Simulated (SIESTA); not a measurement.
Ta2Se under changes of volume

One of the cells (18.665 Å³/atom); the others are scaled copies at fixed shape and fractional positions:

```
Ta Se
1.0
     3.37500    0.00000    0.00000
     0.00000    3.37500    0.00000
     0.00000    0.00000    9.83200
Ta Se
4 2
Direct
  0.00000 0.50000 0.92240
  0.50000 0.00000 0.07760
  0.00000 0.50000 0.24470
  0.50000 0.00000 0.75530
  0.00000 0.50000 0.63350
  0.50000 0.00000 0.36650
```

- Program: SIESTA 5.4.2
- Functional: LDA
- Potentials or basis: PseudoDojo 0.4 standard (LDA files)
- Basis: DZP (energy shift 0.003 Ry; two zetas on semicore shells)
- Grid cutoff: 800 Ry
- Energy shift: 0.003 Ry
- k mesh: 6 × 6 × 2
- Occupations: fermi-dirac, width 0.05 eV
- Spin: no spin polarisation

| volume (Å³/atom) | energy over the lowest point (meV/atom) | pressure (GPa) | largest force (eV/Å) |
| --- | --- | --- | --- |
| 17.546 | ? | ? | ? |
| 17.919 | 3.01 | 3.4 | 0.877 |
| 18.292 | 0.00 | -0.7 | 0.797 |
| 18.665 | 5.82 | -4.2 | 0.877 |
| 19.039 | 19.63 | -7.5 | 0.952 |
| 19.412 | 40.59 | -10.3 | 1.017 |
| 19.785 | 67.81 | -13.0 | 1.075 |

Problem. What does the run at 17.546 Å³/atom give?

Solution. Energy over the lowest point 15.94 meV/atom; pressure 7.8 GPa; largest force 1.161 eV/Å.

Worked out: A Birch-Murnaghan fit of order 3 (a polynomial in V^(-2/3)) to the other rows has its minimum at 18.23 Å³/atom with B0 = V·E''(V) = 190 GPa and B' = 4.5 at fixed shape and positions, which overstates the stiffness. It gives 15.97 meV/atom at 17.546 Å³/atom, against the run's 15.94, and -dE/dV = 7.9 GPa, against 7.8.

Energies are extrapolated to zero smearing.

Caveats: short orbitals over semicore shells can move pressures by several GPa; the basis of atomic orbitals isn't converged, which shifts pressures, moduli and gaps; forces of over 1 eV/Å show positions far from the minimum, so gaps and moduli don't describe the material at rest (some runs).

Timing: 7 timed runs behind this (LDA single point; inputs of 6 atoms) needed 2.6 to 3.2 min of wall time each (median 2.9 min), on one thread of Arm Neoverse V1. Launch command of the longest: `siesta Ta2Se.fdf > Ta2Se.out 2>&1`. The hosts were shared with other jobs, which can slow a run.
